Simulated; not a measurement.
# Fe (P6_3/mmc): a series of runs, part 2 of 2

The steps go on from the part before.

**3. Single point, PBE, collinear spin, ferromagnetic start, 9.27 Å³/atom (volume scaled by 0.94)**

Contents of input.yaml:

```yaml
crystal:
  lattice:
    - [2.384466957, 0.0, 0.0]
    - [-1.1922334785, 2.0650089592, 0.0]
    - [0.0, 0.0, 3.7635056374]
  atoms:
    - { symbol: Fe, position: [0.6666666667, 0.3333333333, 0.75], spin: 3.0 }
    - { symbol: Fe, position: [0.3333333333, 0.6666666667, 0.25], spin: 3.0 }
hamiltonian:
  xc: pbe
  pseudopotentials: { kind: nc, accuracy: stringent }
magnetization:
  spin_polarized: true
kpoints:
  mp_grid: { grid: [12, 12, 7] }
scf:
  occupations: { method: fermi_dirac, width: 0.05 }
output:
  forces: true
  stress: true
  eigenvalues: true
```

Potentials or basis: PseudoDojo stringent (PBE files).

Started as:

```
$ dft run input.yaml --threads 2 --pin off --max-ram 5120MiB --backend cpu --events-out ev --progress --plain --runs-dir out
```

What it wrote:

```text
Warning: RAYON_NUM_THREADS=2 ignored (pool sized by the plan → 2); use --threads N
Engine: dft, aarch64-unknown-linux-gnu
Pseudopotentials: kind: nc
Pseudopotential: Fe, nc, valence charge 16, recommended cutoff 1605.471789 eV (normal), Fe.nc.paw (PseudoDojo's, or run here from an input of PseudoDojo's; its table is named by hamiltonian.pseudopotentials.accuracy)
Functional definition: PBE
  parameter kappa = 0.804
  parameter beta = 0.06672455060314922
  exchange = pbe_x(kappa = kappa, mu = beta*pi^2/3)
  correlation = pbe_c(beta = beta)
Crystal: 2 atoms, lattice volume = 18.531 Å³
Basis set: ecut = 1605.471789 eV, 2707 PW (Γ), exchange–correlation on 64×64×100 points (8 copies of the dense FFT grid, shifted against one another)
Bands: 23, of which v1, the nominal top of the filled ones, is band 16 counted from 1 (15 counted from 0)
Symmetry: 24 space group operations
Space group: P63/mmc (ITA 194), of the structure as read, at distance tolerance 2.6e-5 Å
Magnetic group: BNS 194.263 (UNI 1493), of the structure as read, at distance tolerance 2.6e-5 Å
k-points: 76 of 1008
Non-local potential: Fe, projectors of the file, l = 0: 2, l = 1: 2, l = 2: 2
Initial density: superposition of atomic densities (chi_scale 0.1, normalization cell)
Starting moments: Σ|m| = 6 μB on 2 of 2 sites
Initial wavefunctions: pseudopotential atomic-orbital guess
Functional: x = pbe(κ = 0.804, μ = 0.2195149727645171), c = pbe(β = 0.06672455060314922)
iter 1 solved again at ethr=2.06e-3 eV; its pass at ethr=3.10e-3 eV (dr2=6.61e-1 eV) is discarded
SCF iter   1: F=—  HF=-6890.295595 eV  |F-HF|=—  |Δ(HF+E_count)|=         —  Δρ=1.62e-1 (↑1.62e-1 ↓1.04e-1)  dr2=6.62e-1  dr2_m=2.90e0  M=3.897 μB ∫|m|=3.915 μB  β_m=0.30  ethr=2.06e-3  ⟨swp⟩=1.0  Hψ=19524  notcnv=0
preconditioner: auto → none  [metal: Δε(μ)=0.002 eV  Ē_g=10.616 eV  σ=0.050 eV  W_gap=0.01  n_scr=2 (ndim 8)  ℏωp=34.5 eV  f_vac=0.000  D(μ)=5.26/eV (n_scr^D=110)  sad-step TF]
SCF iter   2: F=—  HF=-6890.428873 eV  |F-HF|=—  |Δ(HF+E_count)|=   1.33e-1  Δρ=1.24e-1 (↑1.24e-1 ↓9.45e-2)  dr2=1.94e-1  dr2_m=1.99e0  M=3.567 μB ∫|m|=3.607 μB  β_m=0.30  ethr=2.06e-3  ⟨swp⟩=2.2  Hψ=4601  notcnv=0
spin-set hold released at iteration 2 (site moments show no strong build): the magnetisation degrees of freedom join the quasi-Newton model from the next iteration; the mixer history was kept
SCF iter   3: F=—  HF=-6890.570096 eV  |F-HF|=—  |Δ(HF+E_count)|=   1.41e-1  Δρ=9.25e-2 (↑8.38e-2 ↓9.25e-2)  dr2=1.01e-2  dr2_m=1.31e0  M=3.327 μB ∫|m|=3.387 μB  β_m=0.07  ethr=6.07e-4  ⟨swp⟩=2.7  Hψ=6779  notcnv=0  defer=59
SCF iter   4: F=—  HF=-6890.741127 eV  |F-HF|=—  |Δ(HF+E_count)|=   1.71e-1  Δρ=8.95e-2 (↑6.68e-2 ↓8.95e-2)  dr2=5.39e-2  dr2_m=1.03e0  M=2.966 μB ∫|m|=3.053 μB  β_m=0.45  ethr=3.17e-5  ⟨swp⟩=2.1  Hψ=6943  notcnv=0  defer=167
SCF iter   5: F=-6891.182116 eV  HF=-6891.045068 eV  |F-HF|=1.37e-1  |Δ(HF+E_count)|=   3.04e-1  Δρ=7.72e-2 (↑6.56e-2 ↓7.72e-2)  dr2=1.67e-2  dr2_m=8.58e-1  M=2.010 μB ∫|m|=2.146 μB  β_m=0.08  ethr=3.17e-5  ⟨swp⟩=2.3  Hψ=6391  notcnv=0  defer=183
SCF iter   6: F=-6891.077830 eV  HF=-6891.217207 eV  |F-HF|=1.39e-1  |Δ(HF+E_count)|=   1.72e-1  Δρ=8.29e-2 (↑5.59e-2 ↓8.29e-2)  dr2=4.60e-1  dr2_m=5.15e-1  M=1.826 μB ∫|m|=2.018 μB  β_m=0.22  ethr=3.17e-5  ⟨swp⟩=3.3  Hψ=9083  notcnv=0  defer=173
SCF iter   7: F=-6891.136806 eV  HF=-6891.503715 eV  |F-HF|=3.67e-1  |Δ(HF+E_count)|=   2.87e-1  Δρ=5.93e-2 (↑4.36e-2 ↓5.93e-2)  dr2=5.19e-1  dr2_m=2.21e-1  M=0.675 μB ∫|m|=0.956 μB  β_m=0.50  ethr=3.17e-5  ⟨swp⟩=2.7  Hψ=8020  notcnv=0  defer=185
SCF iter   8: F=-6891.517647 eV  HF=-6891.512982 eV  |F-HF|=4.67e-3  |Δ(HF+E_count)|=   9.27e-3  Δρ=2.50e-2 (↑1.93e-2 ↓2.50e-2)  dr2=2.37e-2  dr2_m=4.36e-2  M=0.288 μB ∫|m|=0.401 μB  β_m=0.65  ethr=3.17e-5  ⟨swp⟩=3.1  Hψ=10283  notcnv=0  defer=114
SCF iter   9: F=-6891.529057 eV  HF=-6891.528435 eV  |F-HF|=6.22e-4  |Δ(HF+E_count)|=   1.55e-2  Δρ=1.14e-2 (↑1.14e-2 ↓9.61e-3)  dr2=4.69e-3  dr2_m=1.45e-2  M=0.180 μB ∫|m|=0.237 μB  β_m=0.70  ethr=3.17e-5  ⟨swp⟩=2.3  Hψ=6492  notcnv=0  defer=124
SCF iter  10: F=-6891.532642 eV  HF=-6891.531756 eV  |F-HF|=8.86e-4  |Δ(HF+E_count)|=   3.32e-3  Δρ=9.50e-3 (↑9.50e-3 ↓6.31e-3)  dr2=1.17e-3  dr2_m=1.04e-2  M=0.160 μB ∫|m|=0.187 μB  β_m=0.75  ethr=1.47e-5  ⟨swp⟩=2.3  Hψ=5066  notcnv=0  defer=122
SCF iter  11: F=-6891.534840 eV  HF=-6891.534867 eV  |F-HF|=2.71e-5  |Δ(HF+E_count)|=   3.11e-3  Δρ=5.95e-3 (↑5.95e-3 ↓3.36e-3)  dr2=8.57e-4  dr2_m=3.45e-3  M=0.098 μB ∫|m|=0.107 μB  β_m=0.88  ethr=3.65e-6  ⟨swp⟩=2.2  Hψ=4907  notcnv=0  defer=118
SCF iter  12: F=-6891.536261 eV  HF=-6891.536229 eV  |F-HF|=3.22e-5  |Δ(HF+E_count)|=   1.36e-3  Δρ=8.79e-4 (↑8.79e-4 ↓7.42e-4)  dr2=5.07e-6  dr2_m=1.04e-4  M=0.015 μB ∫|m|=0.015 μB  β_m=0.94  ethr=2.68e-6  ⟨swp⟩=2.4  Hψ=5981  notcnv=0  defer=118
SCF iter  13: F=-6891.536266 eV  HF=-6891.536298 eV  |F-HF|=3.19e-5  |Δ(HF+E_count)|=   6.91e-5  Δρ=3.92e-4 (↑2.95e-4 ↓3.92e-4)  dr2=3.82e-5  dr2_m=4.17e-6  M=-0.000 μB ∫|m|=0.001 μB  β_m=0.88  ethr=1.59e-8  ⟨swp⟩=3.0  Hψ=7123  notcnv=0  defer=109
SCF iter  14: F=-6891.536288 eV  HF=-6891.536291 eV  |F-HF|=2.70e-6  |Δ(HF+E_count)|=   7.14e-6  Δρ=1.40e-4 (↑8.37e-5 ↓1.40e-4)  dr2=3.35e-6  dr2_m=6.13e-7  M=0.001 μB ∫|m|=0.002 μB  β_m=0.82  ethr=1.59e-8  ⟨swp⟩=2.3  Hψ=6208  notcnv=0  defer=109
SCF iter  15: F=-6891.536290 eV  HF=-6891.536291 eV  |F-HF|=5.50e-8  |Δ(HF+E_count)|=   4.89e-7  Δρ=2.21e-5 (↑1.27e-5 ↓2.21e-5)  dr2=7.27e-8  dr2_m=1.97e-8  M=0.000 μB ∫|m|=0.000 μB  β_m=0.91  ethr=3.13e-10  ⟨swp⟩=6.7  Hψ=16078  notcnv=0
SCF iter  16: F=-6891.536291 eV  HF=-6891.536291 eV  |F-HF|=3.17e-10  |Δ(HF+E_count)|=   3.68e-9  Δρ=2.09e-6 (↑1.29e-6 ↓2.09e-6)  dr2=4.82e-10  dr2_m=2.50e-10  M=0.000 μB ∫|m|=0.000 μB  β_m=0.96  ethr=2.27e-10  ⟨swp⟩=4.0  Hψ=10350  notcnv=0
SCF iter  17: F=-6891.536291 eV  HF=-6891.536291 eV  |F-HF|=9.09e-13  |Δ(HF+E_count)|=  6.64e-11  Δρ=1.28e-7 (↑6.13e-8 ↓1.28e-7)  dr2=6.84e-13  dr2_m=1.27e-12  M=0.000 μB ∫|m|=0.000 μB  ethr=1.51e-12  ⟨swp⟩=2.8  Hψ=7440  notcnv=0
at 2 of the mixer's solves, the last at iteration 7, it left a direction of its history that read negative out of its fit and stepped the other way along it
WARN: the starting moments were not kept: the SCF closed with an absolute magnetisation of 5.7e-7 μB, where they sum to 6 μB in size (2 sites). That is at most 0.1 of that sum. Measured as dr2_m measures the in/out step, that magnetisation stands 3.4e-13 eV from none, at or under the dr2_threshold of 1.0e-7 eV: it is no larger than a step whose dr2_m would equal this threshold. The system may hold no moment; this SCF shows only that its start led to no more than that. To try another start: raise the starting moments (crystal.atoms[].spin, magnetization.per_species, magnetization.initial_magnetization, or on a non-collinear deck that types none of these the spinor_matrix: blocks that start its atoms; where the total moment is fixed, keep their sum and leave initial_magnetization as it is; typed ones take the place of any that the run laid by itself, positive ones on a crystal's lanthanoids without a Hubbard term where scf.initial_density.shell_occupations: [] is typed) or, if the notice of its spin-set hold's release reads "site moments contracting" or "site moments show no strong build", lengthen the hold (scf.mixing.spin_hold: { on: { confirm: 4 } }). Each may lead to a state that holds a moment. A second SCF, from the converged charge density, with the starting moments and any scf.initial_density.shell_occupations laid on it anew, would have followed, and was not run: the deck does not ask for one (magnetization.retry_lost_moments is false, the default). To let it run, set magnetization.retry_lost_moments: true and run the deck again, where that key's refused combinations let it; where memory then withholds it, that run's warning says so.
SCF 1 converged in 17 iterations: F = -6891.536291 eV  dr2 = 6.84e-13
SCF converged after 17 iterations
Magnetization: 0.0000 μB (16.0000 up, 16.0000 down)
Absolute magnetization: 0.0000 μB (∫|ρ↑−ρ↓|)
Spin contamination: 0.0000 ħ² per cell (⟨S²⟩ above its minimum at these occupations)
Per-site moments (μB) at R_I (Å): [(5.36323603207956e-8, 0.9617728516411974), (5.3632360238108005e-8, 0.9617728516411974)]
Free energy (F): -6891.536291 eV
Harris-Foulkes:  -6891.536291 eV  (|F-HF|=9.09e-13)
Internal energy: -6891.518460 eV  (E = F + TS)
E sigma→0 (E₀):  -6891.527375 eV
Entropy (-TS):   -0.017831 eV (-8.915 meV/atom)
Fermi energy:    23.485881 eV
--- Per-component energies (eV) ---
  E_band       = -284.761494
  E_kinetic    = 3297.904313
  E_local      = -5196.669097  (includes V_loc(G=0)·N_el)
  E_nonlocal   = -464.889838
  E_hartree    = 1531.921007
  E_xc         = -991.654954
  E_vxc        = -984.948833  (∫ρ·V_xc dr)
  E_ewald      = -5068.129890
  E_smearing   = -0.017831  (= −TS)
  E_closure    = 0.000000  (closes the sum)
  Σ components = -6891.536291   (vs F -6891.536291, Δ=0.00e0)
--- Forces (eV/Å), atoms counted from 1 ---
  atom   1  Fe    -0.00000000     0.00000000     0.00000000
  atom   2  Fe     0.00000000    -0.00000000    -0.00000000
  max |Σ_I F_I| component: 2.31e-18 eV/Å
--- Stress (GPa, compression-positive) ---
       32.635848       0.000000      -0.000000
        0.000000      32.635848      -0.000000
       -0.000000      -0.000000      36.104192
  P = ⅓ Tr σ = 33.7920 GPa (337.920 kbar)
--- Band table (eV; the first three rows and the last of 152) ---
  k-point 0 ↑: bands = ["-63.9801", "-63.7798", "-30.4356", "-29.6902", "-29.6902", "-29.5586", "-29.5586", "-29.5354", "13.8774", "17.8582", "21.5395", "21.5395", "21.7108", "22.0901", "22.0901", "22.4806", "22.4806", "23.9671", "24.2941", "24.2941", "33.2413", "45.4461", "49.3354"]
  k-point 1 ↑: bands = ["-63.9703", "-63.7898", "-30.3923", "-29.6837", "-29.6837", "-29.5813", "-29.5651", "-29.5651", "14.1252", "17.8452", "21.4400", "21.4400", "21.6150", "21.9866", "21.9866", "22.7048", "22.7048", "23.2527", "24.2923", "24.2923", "34.3454", "45.2638", "48.7805"]
  k-point 2 ↑: bands = ["-63.9427", "-63.8179", "-30.2703", "-29.7092", "-29.6655", "-29.6655", "-29.5834", "-29.5834", "14.8358", "17.6690", "21.3272", "21.3272", "21.3705", "21.7461", "21.7461", "21.9513", "23.1648", "23.1648", "24.2290", "24.2290", "36.9158", "44.7439", "47.6820"]
  k-point 75 ↓: bands = ["-63.7652", "-63.7652", "-30.2284", "-30.2284", "-30.0542", "-29.9895", "-29.6884", "-29.6884", "19.5145", "19.6233", "19.6233", "19.7414", "20.9275", "20.9275", "22.5288", "22.8414", "24.3201", "24.3201", "31.0612", "31.0612", "32.2313", "33.6531", "36.1563"]
```

Run time: 17 s. Hardware: 2 threads of Arm Neoverse V2, shared host; peak memory 0.53 GiB.

Results:

| Quantity | Value |
| --- | --- |
| Free energy | -6891.5363 eV |
| Pressure | 33.8 GPa |
| Band gap on the k mesh | none (metal or under the smearing width) |
| Net moment | 0.00 μB per cell |
| Absolute moment | 0.00 μB per cell |

Caveat: the starting moments collapsed, and a magnetic state may lie lower; the starting moments weren't kept.

**4. Single point, PBE, collinear spin, ferromagnetic start, 9.46 Å³/atom (volume scaled by 0.96)**

Changes to input.yaml since step 3:

```diff
@@ -2,5 +2,5 @@
   lattice:
-    - [2.384466957, 0.0, 0.0]
-    - [-1.1922334785, 2.0650089592, 0.0]
-    - [0.0, 0.0, 3.7635056374]
+    - [2.4012595311, 0.0, 0.0]
+    - [-1.2006297656, 2.079551755, 0.0]
+    - [0.0, 0.0, 3.7900100715]
   atoms:
```

Started as:

```
$ dft run input.yaml --threads 2 --pin off --max-ram 5120MiB --backend cpu --events-out ev --progress --plain --runs-dir out
```

Run time: 16 s. Hardware: 2 threads of Arm Neoverse V2, shared host; peak memory 0.53 GiB.

Results (log left out):

```
Free energy            : -6891.6084 eV
Pressure               : 25.0 GPa
Band gap on the k mesh : none (metal or under the smearing width)
Net moment             : 0.00 μB per cell
Absolute moment        : 0.00 μB per cell
```

Caveat: the starting moments collapsed, and a magnetic state may lie lower; the starting moments weren't kept.

**5. Single point, PBE, collinear spin, ferromagnetic start, 9.66 Å³/atom (volume scaled by 0.98)**

Changes to input.yaml since step 4:

```diff
@@ -2,5 +2,5 @@
   lattice:
-    - [2.4012595311, 0.0, 0.0]
-    - [-1.2006297656, 2.079551755, 0.0]
-    - [0.0, 0.0, 3.7900100715]
+    - [2.417820465, 0.0, 0.0]
+    - [-1.2089102325, 2.0938939445, 0.0]
+    - [0.0, 0.0, 3.816148898]
   atoms:
```

Started as:

```
$ dft run input.yaml --threads 2 --pin off --max-ram 5120MiB --backend cpu --events-out ev --progress --plain --runs-dir out
```

It took 16 s on 2 threads of Arm Neoverse V2, shared host; peak memory 0.54 GiB.

It converged, with:

| Property | Result |
| --- | --- |
| Free energy | -6891.6599 eV |
| Pressure | 17.0 GPa |
| Band gap on the k mesh | none (metal or under the smearing width) |
| Net moment | 0.00 μB per cell |
| Absolute moment | 0.00 μB per cell |

Caveat: the starting moments collapsed, and a magnetic state may lie lower; the starting moments weren't kept.

**6. Single point, PBE, collinear spin, ferromagnetic start, 9.86 Å³/atom**

Changes to input.yaml since step 5:

```diff
@@ -2,5 +2,5 @@
   lattice:
-    - [2.417820465, 0.0, 0.0]
-    - [-1.2089102325, 2.0938939445, 0.0]
-    - [0.0, 0.0, 3.816148898]
+    - [2.4341575853, 0.0, 0.0]
+    - [-1.2170787927, 2.1080423057, 0.0]
+    - [0.0, 0.0, 3.84193447]
   atoms:
```

Potentials or basis: PseudoDojo stringent (PBE files).

Started as:

```
$ dft run input.yaml --threads 2 --pin off --max-ram 5120MiB --backend cpu --events-out ev --progress --plain --runs-dir out
```

Wall time 18 s (2 threads of Arm Neoverse V2, shared host); peak memory 0.54 GiB.

It converged, with:

```
Free energy            : -6891.6929 eV
Pressure               : 9.9 GPa
Band gap on the k mesh : none (metal or under the smearing width)
Net moment             : 0.00 μB per cell
Absolute moment        : 0.00 μB per cell
```

Caveat: the starting moments collapsed, and a magnetic state may lie lower; the starting moments weren't kept.

**7. Single point, PBE, collinear spin, ferromagnetic start, 10.05 Å³/atom (volume scaled by 1.02)**

Changes to input.yaml since step 6:

```diff
@@ -2,5 +2,5 @@
   lattice:
-    - [2.4341575853, 0.0, 0.0]
-    - [-1.2170787927, 2.1080423057, 0.0]
-    - [0.0, 0.0, 3.84193447]
+    - [2.450278304, 0.0, 0.0]
+    - [-1.2251391521, 2.1220032576, 0.0]
+    - [0.0, 0.0, 3.8673784861]
   atoms:
```

Started as:

```
$ dft run input.yaml --threads 2 --pin off --max-ram 5120MiB --backend cpu --events-out ev --progress --plain --runs-dir out
```

Wall time 15 s (2 threads of Arm Neoverse V2, shared host); peak memory 0.56 GiB.

It converged, with:

* Free energy: -6891.7093 eV
* Pressure: 3.5 GPa
* Band gap on the k mesh: none (metal or under the smearing width)
* Net moment: 0.00 μB per cell
* Absolute moment: 0.00 μB per cell

Caveat: the starting moments collapsed, and a magnetic state may lie lower; the starting moments weren't kept.

**8. Single point, PBE, collinear spin, ferromagnetic start, 10.25 Å³/atom (volume scaled by 1.04)**

Changes to input.yaml since step 7:

```diff
@@ -2,5 +2,5 @@
   lattice:
-    - [2.450278304, 0.0, 0.0]
-    - [-1.2251391521, 2.1220032576, 0.0]
-    - [0.0, 0.0, 3.8673784861]
+    - [2.4661896479, 0.0, 0.0]
+    - [-1.233094824, 2.1357828857, 0.0]
+    - [0.0, 0.0, 3.8924920371]
   atoms:
@@ -21 +21,5 @@
   eigenvalues: true
+  write_density: true
+  write_potential: true
+  elf: true
+  volumetric_format: npy
```

Started as:

```
$ dft run input.yaml --threads 2 --pin off --max-ram 5120MiB --backend cpu --events-out ev --progress --plain --runs-dir out
```

Run time: 25 s. Hardware: 2 threads of Arm Neoverse V2, shared host; peak memory 0.57 GiB.

The run converged. Its results:

| Item | Value |
| --- | --- |
| Free energy | -6891.7109 eV |
| Pressure | -2.2 GPa |
| Band gap on the k mesh | none (metal or under the smearing width) |
| Net moment | 0.00 μB per cell |
| Absolute moment | 0.00 μB per cell |

Caveat: the starting moments collapsed, and a magnetic state may lie lower; the starting moments weren't kept.

**9. Single point, PBE, collinear spin, ferromagnetic start, 10.45 Å³/atom (volume scaled by 1.06)**

Changes to input.yaml since step 8:

```diff
@@ -2,5 +2,5 @@
   lattice:
-    - [2.4661896479, 0.0, 0.0]
-    - [-1.233094824, 2.1357828857, 0.0]
-    - [0.0, 0.0, 3.8924920371]
+    - [2.4818982858, 0.0, 0.0]
+    - [-1.2409491429, 2.1493869651, 0.0]
+    - [0.0, 0.0, 3.9172856485]
   atoms:
```

Potentials or basis: PseudoDojo stringent (PBE files).

Started as:

```
$ dft run input.yaml --threads 2 --pin off --max-ram 5120MiB --backend cpu --events-out ev --progress --plain --runs-dir out
```

Wall time 24 s (2 threads of Arm Neoverse V2, shared host); peak memory 0.58 GiB.

It converged, with:

```
Free energy            : -6891.6990 eV
Pressure               : -7.3 GPa
Band gap on the k mesh : none (metal or under the smearing width)
Net moment             : 0.00 μB per cell
Absolute moment        : 0.00 μB per cell
```

Caveat: the starting moments collapsed, and a magnetic state may lie lower; the starting moments weren't kept.

**10. Equation of state, PBE, collinear spin, ferromagnetic start**

Potentials or basis: PseudoDojo stringent.

No new run: the results of the series are fitted here.

Results:

```
Equilibrium volume                        : 10.17 Å³/atom
Bulk modulus at fixed shape and positions : 292 GPa
Pressure derivative of the bulk modulus   : 4.6
```

Energy against volume, from the lowest point:
```
volume (Å³/atom)  energy (meV/atom)
           9.266              87.28
           9.463              51.23
           9.660              25.49
           9.857               8.98
          10.054               0.77
          10.251               0.00
          10.448               5.90
```

Caveat: the cell was scaled at fixed shape and fractional positions, which overstates the stiffness of a crystal with free parameters, most of all of layers and chains.
